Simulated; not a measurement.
# ZnO: freezing in a mode

The task, for ZnO: trace the energy along mode 8.

Program: an electronic-structure code. Level of theory: DFT r2SCAN, scalar-relativistic, plane waves, PAW. These are calculated values, not measurements.

1 further run of the same task is left out (set aside as unsound or not needed). Runs told in other sessions of the task aren't counted.

## (1) The system as given

Symmetry: P6_3mc, No. 186, hexagonal system. The conventional cell has a = 3.235 Å, b = 3.235 Å, c = 5.211 Å, α = 90.00°, β = 90.00°, γ = 120.00°. Zn (site symmetry 3m) has 4 O at 1.97 to 1.98 Å in its first shell of neighbours. O (site symmetry 3m) is surrounded by 4 Zn at 1.97 to 1.98 Å.

Coordinates:

```xyz
4
Lattice="3.2352 0.0000 0.0000 -1.6176 2.8018 0.0000 0.0000 0.0000 5.2114" Properties=species:S:1:pos:R:3 pbc="T T T"
Zn    0.0000    1.8678    0.0064
Zn    1.6176    0.9339    2.6121
O     0.0000    1.8678    1.9848
O     1.6176    0.9339    4.5905
```

It is the result of an earlier relaxation at this level (volume 11.81 Å³/atom; gap on the mesh: 1.24 eV).

## (2) Zero of energy

Reference values: F = -7789.8530 eV; pressure 0.00 GPa; largest force 0.000 eV/Å; gap on the mesh 1.24 eV. It was computed beforehand with the settings of the runs below.

## (3) Next: freezing in a mode

Mode 8 of the phonon run on this cell, counted from the lowest, is frozen in: each atom moves by x times its row below, so x is the largest displacement.

```
atom      ux      uy     uz
 Zn1  -0.173  -0.173  0.000
 Zn2  -0.173  -0.173  0.000
  O3   0.707   0.707  0.000
  O4   0.707   0.707  0.000
```

## (4) x = -0.200 Å

File input.yaml:

```yaml
crystal:
  lattice:
    - [3.2352006039, 0.0, 0.0]
    - [-1.6176003019, 2.8017659094, 0.0]
    - [0.0, 0.0, 5.2114160271]
  atoms:
    - { symbol: Zn, position: [0.3502062379, 0.6790184901, 0.0012360734] }
    - { symbol: Zn, position: [0.6835395712, 0.3456851567, 0.5012360734] }
    - { symbol: O, position: [0.2643821177, 0.6161908736, 0.3808639266] }
    - { symbol: O, position: [0.5977154511, 0.2828575403, 0.8808639266] }
basis:
  ecutwfc: 500
kpoints:
  mp_grid: { grid: [12, 12, 6] }
hamiltonian:
  xc: r2scan
scf:
  occupations: { method: gaussian, width: 0.05 }
output:
  forces: true
  stress: true
  eigenvalues: true
```

On the command line:

```
dft run input.yaml --threads 2 --pin off --max-ram 5120MiB --backend cpu --events-out ev --progress --plain --runs-dir out
```

## (5) x = 0.150 Å

File input.yaml:

```yaml
crystal:
  lattice:
    - [3.2352006039, 0.0, 0.0]
    - [-1.6176003019, 2.8017659094, 0.0]
    - [0.0, 0.0, 5.2114160271]
  atoms:
    - { symbol: Zn, position: [0.3206786549, 0.6574027991, 0.0012360734] }
    - { symbol: Zn, position: [0.6540119883, 0.3240694658, 0.5012360734] }
    - { symbol: O, position: [0.385046745, 0.7045235115, 0.3808639266] }
    - { symbol: O, position: [0.7183800784, 0.3711901781, 0.8808639266] }
basis:
  ecutwfc: 500
kpoints:
  mp_grid: { grid: [12, 12, 6] }
hamiltonian:
  xc: r2scan
scf:
  occupations: { method: gaussian, width: 0.05 }
output:
  forces: true
  stress: true
  eigenvalues: true
  write_density: true
  write_potential: true
  elf: true
  volumetric_format: npy
```

## (6) x = -0.100 Å

File input.yaml:

```yaml
crystal:
  lattice:
    - [3.2352006039, 0.0, 0.0]
    - [-1.6176003019, 2.8017659094, 0.0]
    - [0.0, 0.0, 5.2114160271]
  atoms:
    - { symbol: Zn, position: [0.3417697856, 0.6728425784, 0.0012360734] }
    - { symbol: Zn, position: [0.6751031189, 0.339509245, 0.5012360734] }
    - { symbol: O, position: [0.2988577255, 0.6414287701, 0.3808639266] }
    - { symbol: O, position: [0.6321910589, 0.3080954368, 0.8808639266] }
basis:
  ecutwfc: 500
kpoints:
  mp_grid: { grid: [12, 12, 6] }
hamiltonian:
  xc: r2scan
scf:
  occupations: { method: gaussian, width: 0.05 }
output:
  forces: true
  stress: true
  eigenvalues: true
```

## (7) At x = 0.050 Å

File input.yaml:

```yaml
crystal:
  lattice:
    - [3.2352006039, 0.0, 0.0]
    - [-1.6176003019, 2.8017659094, 0.0]
    - [0.0, 0.0, 5.2114160271]
  atoms:
    - { symbol: Zn, position: [0.3291151072, 0.6635787108, 0.0012360734] }
    - { symbol: Zn, position: [0.6624484405, 0.3302453775, 0.5012360734] }
    - { symbol: O, position: [0.3505711372, 0.6792856149, 0.3808639266] }
    - { symbol: O, position: [0.6839044706, 0.3459522816, 0.8808639266] }
basis:
  ecutwfc: 500
kpoints:
  mp_grid: { grid: [12, 12, 6] }
hamiltonian:
  xc: r2scan
scf:
  occupations: { method: gaussian, width: 0.05 }
output:
  forces: true
  stress: true
  eigenvalues: true
  write_density: true
  write_potential: true
  elf: true
  volumetric_format: npy
```

## (8) At x = 0.175 Å

File input.yaml:

```yaml
crystal:
  lattice:
    - [3.2352006039, 0.0, 0.0]
    - [-1.6176003019, 2.8017659094, 0.0]
    - [0.0, 0.0, 5.2114160271]
  atoms:
    - { symbol: Zn, position: [0.3185695419, 0.6558588212, 0.0012360734] }
    - { symbol: Zn, position: [0.6519028752, 0.3225254879, 0.5012360734] }
    - { symbol: O, position: [0.393665647, 0.7108329856, 0.3808639266] }
    - { symbol: O, position: [0.7269989803, 0.3774996523, 0.8808639266] }
basis:
  ecutwfc: 500
kpoints:
  mp_grid: { grid: [12, 12, 6] }
hamiltonian:
  xc: r2scan
scf:
  occupations: { method: gaussian, width: 0.05 }
output:
  forces: true
  stress: true
  eigenvalues: true
```

## (9) At x = 0.125 Å

File input.yaml:

```yaml
crystal:
  lattice:
    - [3.2352006039, 0.0, 0.0]
    - [-1.6176003019, 2.8017659094, 0.0]
    - [0.0, 0.0, 5.2114160271]
  atoms:
    - { symbol: Zn, position: [0.322787768, 0.658946777, 0.0012360734] }
    - { symbol: Zn, position: [0.6561211013, 0.3256134437, 0.5012360734] }
    - { symbol: O, position: [0.3764278431, 0.6982140373, 0.3808639266] }
    - { symbol: O, position: [0.7097611764, 0.364880704, 0.8808639266] }
basis:
  ecutwfc: 500
kpoints:
  mp_grid: { grid: [12, 12, 6] }
hamiltonian:
  xc: r2scan
scf:
  occupations: { method: gaussian, width: 0.05 }
output:
  forces: true
  stress: true
  eigenvalues: true
```

(Steps that only read results are left out.)

Q: Predict the outcome of this session. Wanted: harmonic wavenumber of the mode.

As calculated:

| quantity | value |
| --- | --- |
| harmonic wavenumber of the mode | 398 cm⁻¹ |
| the same from the force at an amplitude of 0.050 Å | 400 cm⁻¹ |

**Reading.** The force at the smallest amplitude gives 400 cm⁻¹ against 398 cm⁻¹ from the phonon run, so the curve is close to a parabola there. The undisturbed cell stays the lowest of the sampled points. The gap on the mesh stays between 1.24 and 1.35 eV.

Wall times with 4 atoms in the input, where recorded: r2SCAN cell relaxation, 24 s on 2 threads of AMD EPYC 9R45 (Zen 5); r2SCAN single point (7 runs), 20 s to 2 min each on 2 threads of Arm Neoverse N1. This isn't a like-for-like benchmark. The hosts were shared, and the program was a development build.
